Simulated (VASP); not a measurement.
# HfO2 (Fm-3m) in VASP: settings compared, part 2 of 2

VASP 6.6.1.

### 6 G0W0 quasiparticle levels, PBE

Input file POSCAR:

```
HfO2
1.0
    0.0000000000      2.5575000000      2.5575000000
    2.5575000000      0.0000000000      2.5575000000
    2.5575000000      2.5575000000      0.0000000000
Hf O
1 2
Direct
    0.0000000000      0.0000000000      0.0000000000
    0.7500000000      0.7500000000      0.7500000000
    0.2500000000      0.2500000000      0.2500000000
```

Input file INCAR.step1:

```
SYSTEM = HfO2
PREC = Accurate
ENCUT = 450
EDIFF = 1E-8
ISMEAR = 0
SIGMA = 0.01
LREAL = .False.
LASPH = .True.
NELM = 80
ALGO = Normal
LWAVE = .True.
LCHARG = .False.
GGA = PE
```

Input file INCAR.step2:

```
SYSTEM = HfO2
PREC = Accurate
ENCUT = 450
EDIFF = 1E-8
ISMEAR = 0
SIGMA = 0.01
LREAL = .False.
LASPH = .True.
NELM = 1
ALGO = Exact
LWAVE = .True.
LCHARG = .False.
GGA = PE
NBANDS = 52
LOPTICS = .True.
ISTART = 1
```

Input file INCAR.step3:

```
SYSTEM = HfO2
PREC = Accurate
ENCUT = 450
EDIFF = 1E-8
ISMEAR = 0
SIGMA = 0.01
LREAL = .False.
LASPH = .True.
ALGO = EVGW0
LWAVE = .False.
LCHARG = .False.
GGA = PE
NELMGW = 1
NBANDS = 52
ENCUTGW = 150
NOMEGA = 24
PRECFOCK = Fast
ISTART = 1
NBANDSGW = 20
```

Input file KPOINTS:

```
Automatic mesh
0
Gamma
  3 3 3
  0 0 0
```

Potentials or basis: VASP PAW PBE potentials, release 64 (Hf_sv_GW, O_GW).

On the command line:

```sh
cat potpaw_PBE.64/Hf_sv_GW/POTCAR potpaw_PBE.64/O_GW/POTCAR > POTCAR
cp INCAR.step1 INCAR
mpirun -np 1 vasp_std > vasp.out
cp INCAR.step2 INCAR
mpirun -np 1 vasp_std > vasp.out
cp INCAR.step3 INCAR
mpirun -np 1 vasp_std > vasp.out
```

OUTCAR:

```text
SYSTEM = HfO2
   PREC = Accurate
   ENCUT = 450
   EDIFF = 1E-8
   ISMEAR = 0
   LREAL = .False.
   LASPH = .True.
   GGA = PE
   NELMGW = 1
   ENCUTGW = 150
   PRECFOCK = Fast
   ISTART = 1

 Found      4 irreducible k-points:

 Following reciprocal coordinates:
            Coordinates               Weight
  0.000000  0.000000  0.000000      1.000000
  0.333333  0.000000  0.000000      8.000000
  0.333333  0.333333  0.000000      6.000000
 -0.333333  0.333333  0.000000     12.000000
   k-points           NKPTS =      4   k-points in BZ     NKDIM =     27   number of bands    NBANDS=     52
   number of dos      NEDOS =    301   number of ions     NIONS =      3
   total plane-waves  NPLWV =  21952
   dimension x,y,z NGX =    28 NGY =   28 NGZ =   28
   dimension x,y,z NGXF=    56 NGYF=   56 NGZF=   56
   ions per type =               1   2
   NGX,Y,Z   is equivalent  to a cutoff of  12.87, 12.87, 12.87 a.u.
   NGXF,Y,Z  is equivalent  to a cutoff of  25.74, 25.74, 25.74 a.u.
 SYSTEM =  HfO2
   PREC   = accura    normal or accurate (medium, high low for compatibility)
   ISTART =      1    job   : 0-new  1-cont  2-samecut
[... 26 lines left out ...]
     AMIX     =   0.40;   BMIX     =  1.00
     AMIX_MAG =   1.60;   BMIX_MAG =  1.00
  volume/ion in A,a.u.               =      11.15        75.26
  Fermi-wavevector in a.u.,A,eV,Ry     =   1.465502  2.769396 29.221160  2.147695
  Thomas-Fermi vector in A             =   2.581351
   LORBIT       =      0    0 simple, 1 ext, 2 COOP (PROOUT), +10 PAW based schemes
   GGA     = PE    functional components
   LHFCALC =     T    Hartree Fock is set to
   PRECFOCK=fast      Normal, Fast or Accurate (Low or Medium for compatibility)
   ENCUT4O =  -1.0   cutoff for four orbital integrals eV
   NKREDX  =     1    reduce k-point grid by
   NKREDY  =     1    reduce k-point grid by
   NKREDZ  =     1    reduce k-point grid by
   AEXX    =    1.0000 exact exchange contribution
   HFSCREEN=    0.0000 screening length (either q_TF or 0.3 A-1)
   HFSCREENC=   0.0000 screening length for correlation (either q_TF or 0.3 A-1)
   ENCUTFOCK=  -1.0 apply spherical cutoff to Coloumb kernel
   IVDW    =     0    specifies the selected vdW correction
   LEPSILON=     F    determine dielectric tensor
   LRPA    =     F    only Hartree local field effects (RPA)
   LRPAFORCE           =     F    calculate RPA forces
   ENCUTGW             = 150.0    cutoff for response function in eV
   ENCUTGWSOFT         = 120.0    soft cutoff for Coulomb kernel in GW response function in eV
   ENCUTLF             =  -1.0    cutoff for local field effects
   NELMGW              =     1    number of iterations in solving QP/BSE equation
   NELMHF              =     1    number of iterations in the inner HF iteration
   NKREDLFX            =     1    NKREDLFY  =   1   NKREDLFZ  =   1
 non-spin polarized calculation
 Gauss-broadening in eV      SIGMA  =   0.01
  energy-cutoff  :      450.00
  volume of cell :       33.46
 maximum number of plane-waves:       745
 NGX is ok and might be reduce to    28
  NGX = 14; NGY = 14; NGZ = 14
   NGX = 13   NGY = 13   NGZ = 13
 maximum number of plane-waves:       144

 QP shifts <psi_nk| G(iteration)W_0 |psi_nk>: iteration 1
 for sc-GW calculations column KS-energies equals QP-energies in previous step
 and V_xc(KS)=  KS-energies - (<T + V_ion + V_H > + <T+V_H+V_ion>^1  + <V_x>^1)

 k-point   1 :       0.0000    0.0000    0.0000
  band No.  KS-energies  QP-energies   sigma(KS)   V_xc(KS)     V^pw_x(r,r')   Z            occupation Imag(sigma)

      1     -54.6395     -55.5859     -22.1856     -20.6351     -35.0507       0.6104       2.0000       2.4677
      2     -23.0906     -25.1140     -21.8863     -19.3260     -28.0334       0.7903       2.0000       1.0271
      3     -23.0906     -25.1140     -21.8863     -19.3260     -28.0334       0.7903       2.0000       1.0271
      4     -23.0906     -25.1140     -21.8863     -19.3260     -28.0334       0.7903       2.0000       1.0271
      5     -11.9119     -13.5238     -20.8105     -18.5124     -30.3041       0.7014       2.0000       1.7019
      6      -8.9758     -10.5493     -22.8169     -20.6684     -31.9916       0.7324       2.0000       1.4204
[... 365 lines left out ...]
      6     -12.0070     -12.0293     -22.0741      10.0360     -31.2561       0.7159       2.0000       1.5341
[... 12 lines left out ...]
     19      21.0078      21.0100     -12.6841      33.6947      -7.6065       0.8073       0.0000      -0.5500
     20      23.0995      23.1019     -11.1369      34.2393      -5.9351       0.8159       0.0000      -0.6413
```

OUTCAR.step1:

```text
SYSTEM = HfO2
   PREC = Accurate
   ENCUT = 450
   EDIFF = 1E-8
   ISMEAR = 0
   LREAL = .False.
   LASPH = .True.
   NELM = 80
[... 182 lines left out ...]
      0.00000      0.00000      0.00000         0.000000      0.000000      0.000000
      3.83625      3.83625      3.83625         0.000000      0.000000      0.000000
      1.27875      1.27875      1.27875        -0.000000     -0.000000     -0.000000
 -----------------------------------------------------------------------------------
    total drift:                                0.000000      0.000000      0.000000

  FREE ENERGIE OF THE ION-ELECTRON SYSTEM (eV)
  ---------------------------------------------------
  free  energy   TOTEN  =       -32.9595168774 eV

  energy  without entropy=      -32.9595168774  energy(sigma->0) =      -32.95951688
```

It took 28 s on 1 thread of Intel Xeon 6975P-C (Granite Rapids), shared host; peak memory 0.2 GiB.

These settings aren't checked as converged: the numbers below hold their error.

What came out:

```
Band gap on the k mesh, mean-field level : 4.40 eV, direct
Quasiparticle gap                        : 6.16 eV
```

Caveat: the k mesh is coarse (spacing up to 0.71 Å⁻¹), so the values aren't converged; the cutoff is under 1.25 times the usual one of these potentials, so pressure, stress and relaxed cells hold a basis-set (Pulay) error; bands, screening cutoff and mesh are small and nothing is extrapolated, so the quasiparticle values aren't converged; the log holds further tables after the one-shot step; the gap given is that of the first; spin-orbit coupling is left out, which moves the levels of the heavy elements; an odd mesh through Γ misses points on the zone boundary, where band edges often lie.

### 7 Summary

| level | potentials or basis | further INCAR settings | pressure (GPa) |
| --- | --- | --- | --- |
| PBE | VASP PAW PBE potentials, release 64 (Hf_pv, O) | ALGO = Fast; EDIFF = 1e-06 | -5.8 |
| LDA | VASP PAW LDA potentials, release 64 (Hf_pv, O) | ALGO = Fast; EDIFF = 1e-06 | -19.2 |
| r2SCAN | VASP PAW PBE potentials, release 64 (Hf_pv, O) | ALGO = Normal; EDIFF = 1e-06 | -11.9 |
| TB-mBJ | VASP PAW PBE potentials, release 64 (Hf_pv, O) | ALGO = Normal; EDIFF = 1e-06 | - |

Alike in all rows: task band structure; spin SOC, no magnetisation; cell as given; k mesh 8 × 8 × 8; cutoff (eV) 520; smearing gaussian 0.02 eV.

Caveats: the PAW data sets were made with another functional, which shifts forces and pressure a little (some runs); so large a pressure means that the cell lies far from this level's equilibrium, or that cutoff or potentials fall short (some runs).

Absolute energies hang on the potentials; compare differences alone.
